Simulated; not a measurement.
Write the native input for the program that does the following.

| Item | Value |
| --- | --- |
| Task | single point |
| Functional | r2SCAN0 |
| Potentials or basis | built-in PAW |
| Cutoff | 500 eV (not typed: the program's choice for these potentials) |
| k mesh | 5 × 5 × 5 |
| Occupations | fermi-dirac, width 0.05 eV |
| Spin | no spin polarisation |
| Share of exact exchange | 0.25 |

BaC2:

```xyz
3
Lattice="-2.2035 2.2035 3.6345 2.2035 -2.2035 3.6345 2.2035 2.2035 -3.6345" Properties=species:S:1:pos:R:3 pbc="T T T"
Ba    0.0000    0.0000    0.0000
C     0.0000    0.0000    3.0020
C     0.0000    0.0000    4.2670
```

The cell comes from a database or a generator and needn't be the stable form of this composition.

These files were run (other wordings do the same):

input.yaml

```yaml
crystal:
  lattice:
    - [-2.203521, 2.203521, 3.634493]
    - [2.203521, -2.203521, 3.634493]
    - [2.203521, 2.203521, -3.634493]
  atoms:
    - { symbol: Ba, position: [0.0, 0.0, 0.0] }
    - { symbol: C, position: [0.412992, 0.412992, 0.0] }
    - { symbol: C, position: [0.587008, 0.587008, 0.0] }
hamiltonian:
  xc: { exchange: r2scan, correlation: r2scan, exx: { coeff: 0.25 } }
  pseudopotentials: { kind: paw }
kpoints:
  mp_grid: { grid: [5, 5, 5] }
scf:
  occupations: { method: fermi_dirac, width: 0.05 }
output:
  forces: true
  stress: true
  eigenvalues: true
```

Potentials or basis: built-in PAW.

Run with:

```console
$ dft run input.yaml --threads 2 --pin off --max-ram 5632MiB --backend cpu --events-out ev --progress --plain --runs-dir out
```

It gave:

```
Pressure               : -2.1 GPa
Largest force          : 1.373 eV/Å
Band gap on the k mesh : 3.94 eV, indirect (least direct gap 4.45 eV)
```

Caveat: odd divisions of the mesh miss points on the zone boundary, where band edges often lie, so the gap on the mesh can be too wide; spin-orbit coupling is left out, which moves the levels of the heavy elements; the PAW data sets come from PBE, with cores solved anew for the run's functional, which leaves a small shift of forces and pressure; forces of over 1 eV/Å show positions far from the minimum, so gaps and moduli don't describe the material at rest; the thresholds are loose for stress.

It took 55 s on 2 threads of Arm Neoverse V1, with other jobs on the host, peak memory 1.8 GiB.
